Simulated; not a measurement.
Input and command of a calculation (plane waves; scalar-relativistic PAW potentials unless the input names others):

```yaml
crystal:
  lattice:
    - [2.8276119036, 0.0, 0.0]
    - [0.0, 2.898413667, 0.0]
    - [0.0, 0.0, 25.736899688]
  atoms:
    - { symbol: C, position: [0.5, 0.0, 0.3302651098] }
    - { symbol: W, position: [0.0, 0.5, 0.3627748512] }
    - { symbol: C, position: [0.5, 0.5, 0.4277943342] }
    - { symbol: W, position: [6.7365e-06, -6.748e-05, 0.4604879725] }
    - { symbol: C, position: [0.5000145165, 0.0007368263, 0.5251213912] }
    - { symbol: W, position: [1.96216e-05, 0.4998167787, 0.5562824132] }
    - { symbol: O, position: [0.5000285713, 0.5070107352, 0.6175894127] }
    - { symbol: H, position: [0.5000544653, 0.2011551048, 0.6342997012] }
basis:
  ecutwfc: "200 eV"
kpoints:
  mp_grid: { grid: [5, 5, 1] }
hamiltonian:
  xc: pbesol
scf:
  occupations: { method: gaussian, width: 0.1 }
  mixing: { algorithm: broyden, beta: 0.3 }
output:
  forces: true
  eigenvalues: true
efield:
  axis: 3
  dipole_correction: true
  ramp_width: 0.04
```

```bash
dft run input.yaml --threads 2 --pin off --max-ram 5120MiB --backend cpu --events-out ev --progress --plain --runs-dir out
```

Abridged log:
```
Warning: basis.ecutwfc = 200 eV is below the records' recommended 420 eV, and the density's cutoff is lower with it unless basis.ecutrho_ratio is high enough to keep the records' density cutoff: compare with a run at a higher cutoff
Basis set: ecut = 200 eV, 1391 PW (Γ), exchange–correlation on 30×30×240 points (8 copies of the dense FFT grid, shifted against one another)
Bands: 39, of which v1, the nominal top of the filled ones, is band 31 counted from 1 (30 counted from 0)
Symmetry: 1 space group operations
k-points: 13 of 25 (time reversal used)
SCF iter   1: F=—  HF=-32065.112019 eV  |F-HF|=—  |Δ(HF+E_count)|=         —  Δρ=6.22e-2  dr2=5.96e0  ethr=1.77e-3  p=0.125 e·Å  D=1.07e-1 V/Å  ΔV_dip=-2.75 eV  dr2_dipole=7.99e-1  V_vac-E_F(+/−)=3.31/6.06 eV  ⟨swp⟩=7.5  Hψ=2659  notcnv=0
efield: sawtooth ramp at fractional position 0.9623 (placed from the atoms, in the widest stretch of the axis that holds none; the zero of the levels goes with the place), width 0.0400; the density the first Hamiltonian is built on has a dipole p = 0.125 e·Å; the dipole correction subtracts the counter field D = 1.07e-1 V/Å, which shifts the + side's vacuum level by -2.75 eV against the − side's; the planar-averaged density in the ramp window peaks in size at 1.0e-5 e/Å³
SCF iter   2: F=—  HF=-32064.120364 eV  |F-HF|=—  |Δ(HF+E_count)|=   9.92e-1  Δρ=3.70e-2  dr2=2.15e0  ethr=1.77e-3  p=0.114 e·Å  D=9.78e-2 V/Å  ΔV_dip=-2.52 eV  dr2_dipole=3.79e-1  V_vac-E_F(+/−)=3.59/6.11 eV  ⟨swp⟩=2.2  Hψ=936  notcnv=0  defer=29  κ⁻¹=1.0e0(r=1)
SCF iter   3: F=—  HF=-32063.694523 eV  |F-HF|=—  |Δ(HF+E_count)|=   4.26e-1  Δρ=9.02e-3  dr2=1.54e-1  ethr=1.77e-3  p=0.110 e·Å  D=9.41e-2 V/Å  ΔV_dip=-2.42 eV  dr2_dipole=3.66e-2  V_vac-E_F(+/−)=3.76/6.19 eV  ⟨swp⟩=3.3  Hψ=1079  notcnv=0  defer=29  κ⁻¹=1.2e-2(r=2)
SCF iter   4: F=—  HF=-32063.697169 eV  |F-HF|=—  |Δ(HF+E_count)|=   2.65e-3  Δρ=3.21e-3  dr2=2.19e-2  ethr=2.52e-4  p=0.122 e·Å  D=1.04e-1 V/Å  ΔV_dip=-2.68 eV  dr2_dipole=5.75e-5  V_vac-E_F(+/−)=3.54/6.22 eV  ⟨swp⟩=2.2  Hψ=830  notcnv=0  defer=27  κ⁻¹=1.8e-3(r=3)
SCF iter   5: F=—  HF=-32063.696332 eV  |F-HF|=—  |Δ(HF+E_count)|=   8.37e-4  Δρ=2.12e-3  dr2=1.34e-2  ethr=3.59e-5  p=0.125 e·Å  D=1.07e-1 V/Å  ΔV_dip=-2.75 eV  dr2_dipole=2.42e-4  V_vac-E_F(+/−)=3.47/6.23 eV  ⟨swp⟩=2.0  Hψ=697  notcnv=0  defer=27  κ⁻¹=1.1e-4(r=4)
SCF iter   6: F=—  HF=-32063.697664 eV  |F-HF|=—  |Δ(HF+E_count)|=   1.33e-3  Δρ=1.65e-3  dr2=5.66e-3  ethr=2.20e-5  p=0.127 e·Å  D=1.09e-1 V/Å  ΔV_dip=-2.81 eV  dr2_dipole=3.04e-4  V_vac-E_F(+/−)=3.42/6.24 eV  ⟨swp⟩=2.5  Hψ=776  notcnv=0  defer=27  κ⁻¹=6.4e-5(r=5)
SCF iter   7: F=—  HF=-32063.697770 eV  |F-HF|=—  |Δ(HF+E_count)|=   1.06e-4  Δρ=7.39e-4  dr2=2.93e-3  ethr=9.28e-6  p=0.131 e·Å  D=1.13e-1 V/Å  ΔV_dip=-2.90 eV  dr2_dipole=9.88e-4  V_vac-E_F(+/−)=3.35/6.25 eV  ⟨swp⟩=2.0  Hψ=704  notcnv=0  defer=27  κ⁻¹=2.3e-5(r=6)
SCF iter   8: F=—  HF=-32063.697876 eV  |F-HF|=—  |Δ(HF+E_count)|=   1.06e-4  Δρ=4.44e-4  dr2=7.31e-4  ethr=4.81e-6  p=0.131 e·Å  D=1.13e-1 V/Å  ΔV_dip=-2.90 eV  dr2_dipole=1.77e-4  V_vac-E_F(+/−)=3.36/6.25 eV  ⟨swp⟩=1.2  Hψ=482  notcnv=0  defer=27  κ⁻¹=5.5e-6(r=7)
SCF iter   9: F=—  HF=-32063.698128 eV  |F-HF|=—  |Δ(HF+E_count)|=   2.51e-4  Δρ=2.48e-4  dr2=2.08e-4  ethr=1.20e-6  p=0.131 e·Å  D=1.13e-1 V/Å  ΔV_dip=-2.90 eV  dr2_dipole=3.46e-5  V_vac-E_F(+/−)=3.36/6.25 eV  ⟨swp⟩=2.0  Hψ=695  notcnv=0  defer=27  κ⁻¹=1.6e-6(r=8)
SCF iter  10: F=—  HF=-32063.698387 eV  |F-HF|=—  |Δ(HF+E_count)|=   2.59e-4  Δρ=1.63e-4  dr2=8.58e-5  ethr=3.40e-7  p=0.130 e·Å  D=1.12e-1 V/Å  ΔV_dip=-2.88 eV  dr2_dipole=1.33e-5  V_vac-E_F(+/−)=3.37/6.25 eV  ⟨swp⟩=2.0  Hψ=685  notcnv=0  defer=27  κ⁻¹=8.2e-7(r=8)
SCF iter  11: F=—  HF=-32063.698351 eV  |F-HF|=—  |Δ(HF+E_count)|=   3.52e-5  Δρ=6.46e-5  dr2=7.00e-6  ethr=1.41e-7  p=0.130 e·Å  D=1.12e-1 V/Å  ΔV_dip=-2.88 eV  dr2_dipole=2.56e-7  V_vac-E_F(+/−)=3.37/6.25 eV  ⟨swp⟩=2.0  Hψ=739  notcnv=0  defer=28  κ⁻¹=3.6e-6(r=8)
SCF iter  12: F=—  HF=-32063.698349 eV  |F-HF|=—  |Δ(HF+E_count)|=   1.97e-6  Δρ=3.64e-5  dr2=2.22e-6  ethr=1.15e-8  p=0.130 e·Å  D=1.12e-1 V/Å  ΔV_dip=-2.88 eV  dr2_dipole=3.34e-8  V_vac-E_F(+/−)=3.37/6.24 eV  ⟨swp⟩=2.2  Hψ=840  notcnv=0  defer=28  κ⁻¹=5.2e-5(r=8)
SCF iter  13: F=—  HF=-32063.698364 eV  |F-HF|=—  |Δ(HF+E_count)|=   1.46e-5  Δρ=1.47e-5  dr2=3.80e-7  ethr=3.64e-9  p=0.130 e·Å  D=1.12e-1 V/Å  ΔV_dip=-2.87 eV  dr2_dipole=1.11e-9  V_vac-E_F(+/−)=3.37/6.24 eV  ⟨swp⟩=2.5  Hψ=854  notcnv=0  defer=28  κ⁻¹=9.7e-6(r=8)
SCF iter  14: F=-32063.698371 eV  HF=-32063.698369 eV  |F-HF|=2.60e-6  |Δ(HF+E_count)|=   4.82e-6  Δρ=6.82e-6  dr2=7.15e-8  ethr=1.64e-10  p=0.130 e·Å  D=1.12e-1 V/Å  ΔV_dip=-2.87 eV  dr2_dipole=1.01e-8  V_vac-E_F(+/−)=3.37/6.24 eV  ⟨swp⟩=16.5  Hψ=2829  notcnv=0
WARN: efield: at this solve's end the planar-averaged density reaches 4.36e-5 e/Å³ inside the ramp window [0.9234, 0.0411] (bound 1e-5 e/Å³); by the running means of the window's planes the mean density over a ramp is at most 3.57e-5 e/Å³, which is held to the bound (the quickstart, § The vacuum guard, A window that rings); the window's nearer edge stands 7.44 Å from this solve's nearest atom along the axis. Its work functions, free energy, forces, stress, dipole, levels and responses can be off, and this figure does not tell by how much. A short vacuum, a low `basis.ecutwfc` or `basis.ecutrho ...
SCF 1 converged in 14 iterations: F = -32063.698371 eV  dr2 = 7.15e-8
SCF converged after 14 iterations
Stability not checked: this state was not tested for a lower state beside it, because the mixer in use, unlike msr1, does not test its closes by its own steps (another_mixer; see scf.mixing.algorithm and scf.lower_state_search)
Free energy (F): -32063.698371 eV
Harris-Foulkes:  -32063.698369 eV  (|F-HF|=2.60e-6)
Internal energy: -32063.670982 eV  (E = F + TS)
E sigma→0 (E₀):  -32063.684677 eV
Entropy (-TS):   -0.027390 eV (-3.424 meV/atom)
Fermi energy:    3.458936 eV
Dipole field:    D = 0.111536 V/Å  (p = 0.130014 e·Å, saw-weighted, corrected)
Work function:   Φ+ = 3.3697 eV   Φ− = 6.2409 eV
Levels:          The Fermi level and band energies are counted from a zero that moves with the ramp; work functions are not
Vacuum region:   at the solve's end the planar-averaged density reaches 4.36e-5 e/Å³ inside the ramp window [0.9234, 0.0411] (bound 1e-5 e/Å³); by the running means of the window's planes the mean density over a ramp is at most 3.57e-5 e/Å³, which is held to the bound (the quickstart, § The vacuum guard, A window that rings)
--- Forces (eV/Å), atoms counted from 1 ---
  atom   1  C     -0.00000378    -0.00208102     2.73744951
  atom   2  W      0.00003673     0.00378873    -2.54958672
  atom   3  C      0.00021263    -0.01034035    -0.26463310
  atom   4  W     -0.00000256     0.00711533     0.11074566
  atom   5  C      0.00003686    -0.04602559    -0.12598563
  atom   6  W      0.00007362    -0.05729363     0.11359680
  atom   7  O     -0.00011872    -0.76176261     0.51352516
  atom   8  H     -0.00023453     0.86654937    -0.53573834
```

Apart from outputs, empty bands and the relaxation, which only the reference makes, the input differs from a reference run on usual settings in kpoints.mp_grid.grid: [10, 10, 1] → [5, 5, 1]; scf.mixing.algorithm: not typed → "broyden"; scf.mixing.beta: not typed → 0.3; basis.ecutwfc: 420 → "200 eV". The reference, at the same geometry, ended its own course with largest force 2.675 eV/Å (on an atom or along a direction that it held fixed), no gap on the mesh. This run converged in 14 SCF iterations with an energy at zero smearing 2.7 eV/atom above the reference's, largest force 2.737 eV/Å, no gap on the mesh. Its k mesh and cutoff are looser than usual, and the result moved.

Time: 1.8 s on 2 threads of Intel(R) Xeon(R) 6975P-C (Granite Rapids) (shared host), peak memory 0.35 GiB.